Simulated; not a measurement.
(100) slab cut from the bulk of AlRu, 15 Å of vacuum:

```yaml
crystal:
  lattice:
    - [2.98262, 0.00000, 0.00000]
    - [0.00000, 2.98262, 0.00000]
    - [0.00000, 0.00000, 23.94787]
  atoms:
    - { symbol: Al, position: [0.00000, 0.00000, 0.31318] }
    - { symbol: Ru, position: [0.50000, 0.50000, 0.37545] }
    - { symbol: Al, position: [0.00000, 0.00000, 0.43773] }
    - { symbol: Ru, position: [0.50000, 0.50000, 0.50000] }
    - { symbol: Al, position: [0.00000, 0.00000, 0.56227] }
    - { symbol: Ru, position: [0.50000, 0.50000, 0.62455] }
    - { symbol: Al, position: [0.00000, 0.00000, 0.68682] }
```

Theory: DFT r2SCAN, scalar-relativistic, plane waves, PAW. Cutoff 500 eV; k points 12×12×1 on the computed 7-atom cell (Γ-centred); Gaussian smearing, width 0.10 eV; no spin polarisation. The cell repeats along c with a dipole correction in the vacuum.

This base run converges in 8 iterations with a largest force of 1.693 eV/Å and a work function of 3.21 eV on the top face.

One setting at a time is then changed, some of them on purpose to poor values; changes count from the base run, energies are extrapolated to zero smearing, atoms stay where they are, a change of functional drops any dispersion correction, and risky runs are capped at 50 to 100 iterations. The slab isn't stoichiometric (Al4Ru3).

Question: What happens with cutoff 550 eV?

Answer: It converges in 8 iterations; ΔE (meV/atom) -0.6, Δφ top (eV) 0.00, largest force (eV/Å) 1.693, largest change of a force (eV/Å) 0.000.

Question: What happens with mixing β = 0.02?

Answer: It converges in 10 iterations; ΔE (meV/atom) 0.0, Δφ top (eV) 0.00, largest force (eV/Å) 1.693, largest change of a force (eV/Å) 0.000.

Question: What happens with the slab thinned to 5 atoms (same faces, atoms at the bulk's places)?

Answer: It converges in 9 iterations; Δφ top (eV) -0.13, largest force (eV/Å) 1.776.

Question: What happens with at most 5 SCF iterations?

Answer: It doesn't converge (5 iterations).

Question: What happens with functional PBE?

Answer: It converges in 7 iterations; Δφ top (eV) +0.04, largest force (eV/Å) 1.544, largest change of a force (eV/Å) 0.415.

Cost: 9 runs of about 15 core-minutes in all, on Intel Xeon Processor @ 2.50GHz (Skylake/Cascade Lake) (shared hosts).